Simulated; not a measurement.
YSb:

```
Sb Y
1.0
     0.00000    3.09500    3.09500
     3.09500    0.00000    3.09500
     3.09500    3.09500    0.00000
Sb Y
1 1
Direct
  0.00000 0.00000 0.00000
  0.50000 0.50000 0.50000
```

Base run:

```yaml
Program: an electronic-structure code
Functional: LDA
Potentials_or_basis: built-in PAW
Cutoff: "420 eV (not typed: the program's choice for these potentials)"
k_mesh: 6 × 6 × 6
Occupations: fermi-dirac, width 0.05 eV
Spin: spin-orbit coupling, no magnetisation
```

Its results: band gap on the k mesh none (metal or under the smearing width); pressure -4.0 GPa.

Problem. The run is repeated on the same cell with these changes: functional from LDA to PBEsol. What comes out?

Solution. Band gap on the k mesh none (metal or under the smearing width); pressure -2.2 GPa.

PBEsol binds less tightly than LDA, so the same cell stands under more pressure.

Caveats: the PAW data sets come from PBE, with cores solved anew for the run's functional, which leaves a small shift of forces and pressure.

Wall times with 2 atoms in the input: LDA band structure with spin-orbit coupling, 17 s; PBEsol band structure with spin-orbit coupling, 29 s. They ran on 2 threads of Arm Neoverse V2. This isn't a like-for-like benchmark. The hosts were shared, so the times are rough. The program was a development build.
